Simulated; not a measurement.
**Settings compared: AlAgS₂**

Launch command:

```bash
dft run input.yaml --threads 1 --pin off --max-ram 2560MiB --backend cpu --events-out ev --progress --plain --runs-dir out
```

The input file (plane waves):

```yaml
crystal:
  lattice:
    - [0.0, 5.735059, 0.0]
    - [5.735059, 0.0, 0.0]
    - [2.867529, 2.867529, -5.166084]
  atoms:
    - { symbol: Ag, position: [0.0, 0.0, 0.0] }
    - { symbol: Ag, position: [0.75, 0.25, 0.5] }
    - { symbol: Al, position: [0.5, 0.5, 0.0] }
    - { symbol: Al, position: [0.25, 0.75, 0.5] }
    - { symbol: S, position: [0.375, 0.425, 0.75] }
    - { symbol: S, position: [0.575, 0.125, 0.25] }
    - { symbol: S, position: [0.875, 0.825, 0.75] }
    - { symbol: S, position: [0.175, 0.625, 0.25] }
  symmetry: { tolerance: 0.0003 }
kpoints:
  mp_grid: { grid: [4, 4, 4], shift: [0, 0, 0] }
magnetization:
  spin_polarized: false
scf:
  occupations: { method: fermi_dirac, width: 0.1317 }
hamiltonian:
  pseudopotentials: { kind: paw }
  xc: r2scan
basis:
  ecutwfc: 500
output:
  forces: true
  stress: true
  eigenvalues: true
relax:
  max_steps: 40
  cell: {}
```

Origin of the cell: a database entry, scaled a little.

Output of this run (shortened):

```
band count auto-derived: 43 (N_el = 68.0; filled up to band 34; 42 by the electrons, moments and atoms)
Pseudopotentials: kind: paw
Pseudopotential: Ag, paw, valence charge 19, recommended cutoff 500 eV (meta_gga), Ag.paw
Pseudopotential: Al, paw, valence charge 3, recommended cutoff 500 eV (meta_gga), Al.paw
Pseudopotential: S, paw, valence charge 6, recommended cutoff 500 eV (meta_gga), S.paw
Functional definition: r2SCAN
  exchange = r2scan_x(k0 = k0, k1 = k1, a1 = a1)
  correlation = r2scan_c
Crystal: 8 atoms, lattice volume = 169.917 Å³
Basis set: ecut = 500 eV, 4267 PW (Γ), exchange–correlation on 180×180×192 points (64 copies of the dense FFT grid, shifted against one another)
Bands: 43, of which v1, the nominal top of the filled ones, is band 34 counted from 1 (33 counted from 0)
[… 12 lines left out …]
Initial density: superposition of atomic densities (neutral atoms: chi_scale 0, normalization atom), corrected by the library's trained network
Functional: x = r2scan, c = r2scan; τ floored in thin density (d = 2e-4 eV/Å³)
SCF iter   1: F=—  HF=-19919.174210 eV  Δρ=6.48e-3  dr2=7.67e-2  dr2_τ=5.20e-2
SCF iter   2: F=—  HF=-19919.264276 eV  Δρ=3.53e-3  dr2=1.55e-2  dr2_τ=1.55e-3  defer=11
SCF iter   3: F=—  HF=-19919.262902 eV  Δρ=1.39e-3  dr2=3.06e-3  dr2_τ=8.90e-5  defer=11
SCF iter   4: F=—  HF=-19919.262631 eV  Δρ=2.28e-4  dr2=7.01e-5  dr2_τ=4.64e-6  defer=11
SCF iter   5: F=—  HF=-19919.262546 eV  Δρ=6.81e-5  dr2=1.00e-5  dr2_τ=6.38e-7  defer=11
SCF iter   6: F=—  HF=-19919.262547 eV  Δρ=1.59e-5  dr2=6.55e-7  dr2_τ=1.05e-8  defer=11
SCF iter   7: F=-19919.262547 eV  HF=-19919.262547 eV  Δρ=3.88e-6  dr2=2.99e-8  dr2_τ=7.63e-10
relax step   1: F+E_penalty+E_count = -19919.262547 eV  Δ(F+E_penalty+E_count) = +0.000e0 eV  max|allowed force component| = 2.725e-1 eV/Å  Δτ_max = 0.0000 Å  P = +0.366 GPa  Ω = 169.917 Å³ […]
relax step   2: F+E_penalty+E_count = -19919.276155 eV  Δ(F+E_penalty+E_count) = -1.361e-2 eV  max|allowed force component| = 7.587e-2 eV/Å  Δτ_max = 0.0204 Å  P = +0.221 GPa  Ω = 169.531 Å³ […]
relax step   3: F+E_penalty+E_count = -19919.277415 eV  Δ(F+E_penalty+E_count) = -1.259e-3 eV  max|allowed force component| = 4.790e-5 eV/Å  Δτ_max = 0.0069 Å  P = -0.024 GPa  Ω = 169.873 Å³ […]
relax step   4: F+E_penalty+E_count = -19919.277410 eV  Δ(F+E_penalty+E_count) = +4.136e-6 eV  max|allowed force component| = 5.489e-5 eV/Å  Δτ_max = 0.0000 Å  P = -0.024 GPa  Ω = 169.873 Å³  stress off target by 4.41e-2 GPa […]
SCF 4 converged in 5 iterations: F = -19919.277410 eV  dr2 = 2.00e-11
basis re-selected at this cell: Δ(F+E_penalty+E_count) = +4.136e-6 eV, ΔP = -0.000 GPa vs the last step (what re-selecting the basis moved, of the pressure what is left beyond the Pulay corre […]
SCF converged after 5 iterations
Free energy (F): -19919.277410 eV
Harris-Foulkes:  -19919.277410 eV  (|F-HF|=7.28e-12)
Internal energy: -19919.277376 eV  (E = F + TS)
E sigma→0 (E₀):  -19919.277393 eV
Entropy (-TS):   -0.000035 eV (-0.004 meV/atom)
Fermi energy:    7.620440 eV
--- Per-component energies (eV) ---
  E_band       = -843.078644
  E_kinetic    = 1534.531717
  E_local      = -8095.254478  (includes V_loc(G=0)·N_el)
  E_nonlocal   = 298.116461
  E_hartree    = 3607.418349
  E_xc         = -797.155811
  E_vxc        = -965.882486  (∫ρ·V_xc dr)
  E_paw        = -11233.031392  (= ΣΔE_a)
  E_vpaw       = -887.559728  (= ΣTr[D̂ρ^β])
  E_aug_tail   = 0.000130  (compensation charges beyond the density's cutoff)
  E_vtau       = 58.133184  (kinetic-family band-sum trace: ∫τ·v_τ [+ j·A + Jᵃ·Aᵃ] dr)
  E_ewald      = -5232.324447
  E_core_change = -1.577905  (= ΣΔE_core)
  E_smearing   = -0.000035  (= −TS)
  Σ components = -19919.277410   (vs F -19919.277410, Δ=0.00e0)
--- Forces (eV/Å), atoms counted from 1 ---
  atom   1  Ag     0.000000    -0.000000    -0.000000
  atom   2  Ag    -0.000000     0.000000    -0.000000
  atom   3  Al    -0.000000    -0.000000     0.000000
  atom   4  Al     0.000000    -0.000000    -0.000000
  atom   5  S      0.000055     0.000000    -0.000000
  atom   6  S      0.000000    -0.000055     0.000000
  atom   7  S     -0.000055     0.000000     0.000000
  atom   8  S     -0.000000     0.000055    -0.000000
  max |Σ_I F_I| component: 3.40e-17 eV/Å
--- Stress (GPa, compression-positive) ---
       -0.044067       0.000000       0.000000
        0.000000      -0.044067       0.000000
        0.000000       0.000000       0.014734
  P = ⅓ Tr σ = -0.0245 GPa (-0.245 kbar)
--- Relaxed structure (3 steps of the walk, 3 accepted, 1 SCFs on fresh bases) ---
  F+E_penalty+E_count = -19919.277410 eV   max|allowed force component| = 5.489e-5 eV/Å   (the final SCF, on the basis selected at the relaxed cell)
  cell:  # Å, volume = 169.8726 Å³
    - [-6.715e-15, 5.735167, -2.775e-7]
    - [5.735167, -6.715e-15, -2.775e-7]
    - [2.867583, 2.867583, -5.164533]
  atoms:
    - { symbol: Ag, position: [0.0, 0.0, 0.0] }
    - { symbol: Ag, position: [0.750000, 0.25, 0.500000] }
    - { symbol: Al, position: [0.5, 0.5, 0.0] }
    - { symbol: Al, position: [0.25, 0.750000, 0.500000] }
    - { symbol: S, position: [0.375000, 0.420242, 0.75] }
    - { symbol: S, position: [0.579758, 0.125000, 0.250000] }
    - { symbol: S, position: [0.875000, 0.829758, 0.750000] }
    - { symbol: S, position: [0.170242, 0.625000, 0.250000] }
```

The same input was run again with these changes:

1. `scf.mixing.algorithm` default → msr1; `scf.mixing.beta` default → 0.7; `scf.mixing.ndim` default → 8
2. `scf.occupations.method` fermi_dirac → cold; `scf.occupations.width` 0.1317 → 0.001; `scf.initial_density.chi_scale` default → 0.0
3. `scf.occupations.width` 0.1317 → default; `scf.occupations.method` fermi_dirac → tetrahedron_uncorrected
4. `kpoints.mp_grid.grid` [4, 4, 4] → [1, 1, 1]; `magnetization` { spin_polarized: false } → { spin_polarized: true } (starts: ferro); typed moments: Ag1 1, Ag2 2, Al3 3, Al4 3, S5 3, S6 1, S7 2, S8 2

| run | end | SCF iterations | volume (Å³/atom) | max force component (eV/Å) | gap on mesh (eV) | moment (μB) | ΔE(σ→0) (meV/atom) |
| --- | --- | --- | --- | --- | --- | --- | --- |
| base | converged | 22 | 21.23 | 0.000 | 2.52 | – | 0 |
| 1 | converged | 21 | 21.23 | 0.000 | 2.52 | – | 0.00 |
| 2 | converged | 23 | 21.23 | 0.000 | 2.52 | – | 0.00 |
| 3 | converged | 22 | 21.23 | 0.000 | 2.52 | – | 0.00 |
| 4 | converged | 211 | 17.98 | 0.009 | 2.94 | 0.00 | -199.97 |

Energies are compared only where functional, datasets, charge and starting cell are the same.

Run 4 relaxed to another structure than the base run, so its differences aren't those of the setting alone.

Not properties of the system: run 4 (too coarse or loose: `kpoints.mp_grid.grid` = [1, 1, 1]).

Caveats of the base run: the relaxation held the start's symmetry, so the end may be a saddle point.

Run 3: forces and stress under tetrahedra may miss the slope of the energy.
Run 4: a starting moment was lost.

Time of the base run: 99 s of wall time on 1 CPU thread(s) of a shared host, from the program's own first density.
